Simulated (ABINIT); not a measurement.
The system is TePt.

```
Pt Te
1.0
     1.98157    1.14406    6.66103
    -1.98157    1.14406    6.66103
     0.00000   -2.28812    6.66103
Pt Te
2 2
Cartesian
  0.0000 0.0000 2.5911
  0.0000 0.0000 17.3920
  0.0000 0.0000 8.0332
  0.0000 0.0000 11.9499
```

```yaml
Program: ABINIT 10.8.3 (patched build)
Task: single point
Functional: PBEsol
Potentials_or_basis: JTH PAW PBE v2.0
Cutoff: 435 eV
k_mesh: 8 × 8 × 8
Occupations: fermi-dirac, width 0.05 eV
Spin: no spin polarisation
```

On this cell: pressure 1.5 GPa; largest force 0.428 eV/Å; band gap on the k mesh none (metal or under the smearing width).

The same run follows on a disturbed copy (atoms moved at random, drawn with an rms of 0.05 Å):

```xyz
4
Lattice="1.9816 1.1441 6.6610 -1.9816 1.1441 6.6610 0.0000 -2.2881 6.6610" Properties=species:S:1:pos:R:3 pbc="T T T"
Pt   -0.0211    0.0222    2.5663
Pt   -0.0538    0.0106   17.4149
Te    0.0135   -0.0003    8.0384
Te   -0.0035   -0.0112   11.9243
```

Task: What does the disturbed cell give?

Result: The energy (extrapolated to zero smearing) moves by +18.2 meV/atom; pressure 2.6 GPa; largest force 1.195 eV/Å; band gap on the k mesh none (metal or under the smearing width).

Forces in eV/Å, atoms in the order of the input:
```
Pt   0.153 -0.254  0.833
Pt   0.658 -0.180 -0.981
Te  -0.308  0.193 -0.619
Te  -0.503  0.241  0.767
```

Stress tensor (GPa, compression positive):
```
 3.35 -0.12  0.00
-0.12  3.05  0.24
 0.00  0.24  1.41
```

Caveats: the PAW data sets were made with another functional, which shifts forces and pressure a little; the atomic spheres overlap (some runs).

Cost: of two timed runs behind this (PBEsol single point; inputs of 4 atoms), the shorter took 4 min of wall time and the longer 16 min, on one thread of Arm Neoverse V2. Launch command: `abinit run.abi > log 2>&1`. The hosts were shared, so the times are rough.
